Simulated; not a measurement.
**VPO5: field gradients at two levels of theory**

Cell: a computed structure from the Materials Project (it need not be an observed phase), taken as it stands.

Space group P4/nmm:1 (No. 129); a = 6.1894, c = 4.2200 Å.

| site | Wyckoff | site symmetry | x | y | z |
| --- | --- | --- | --- | --- | --- |
| V | 2c | 4mm | 0.5000 | 0.0000 | 0.3778 |
| P | 2b | -4m2 | 0.0000 | 0.0000 | 0.5000 |
| O5 | 8i | .m. | 0.7011 | 0.5000 | 0.7119 |
| O7 | 2c | 4mm | 0.0000 | 0.5000 | 0.2451 |

One atom of each set is listed.

First run. Computed with an electronic-structure code: DFT, PBE, plane waves and PAW, scalar-relativistic, 420 eV cutoff, Γ-centred 4×4×5 k-points, Fermi–Dirac smearing 0.02 eV.

| site | V_zz (10²¹ V/m²) | η |
| --- | --- | --- |
| V | 2.88 | 0.00 |
| P | 1.84 | 0.00 |
| O5 | 9.37 | 0.18 |
| O7 | -1.74 | 0.00 |

Second run. The same atoms and settings, except that the functional is r2SCAN and the cutoff is 500 eV.

Q: Given the first result, estimate the second.

A: 

```
site   V_zz     η  change of V_zz
   V   3.08  0.00           +0.20
   P   1.82  0.00           -0.02
  O5   9.61  0.20           +0.24
  O7  -1.30  0.00           +0.44
```

The largest change of V_zz is on O7, from -1.74 to -1.30. In per cent, |V_zz| changes by +7 on V, -1 on P, -25 to +3 on O (all sites that start above 0.5).

For the first run: At this cell the PBE pressure is 6 GPa, so with PBE the cell would grow if it were relaxed. The entry's cell may itself be off. The largest force is 0.7 eV/Å, so the atoms aren't at the calculated equilibrium and relaxing them would move these values.
For the second run: The largest force is 1.1 eV/Å, so the atoms aren't at the calculated equilibrium and relaxing them would move these values.

Of two timed runs behind this (inputs of 14 atoms), the shorter needed 28 s of wall time and the longer 52 s, on one thread of Intel Xeon Platinum 8259CL (Skylake/Cascade Lake). Launch command: `dft run input.yaml --threads 1 --pin off --max-ram 2560MiB --backend cpu --events-out ev --progress --plain --runs-dir out`. The hosts were shared, and the program was a development build.
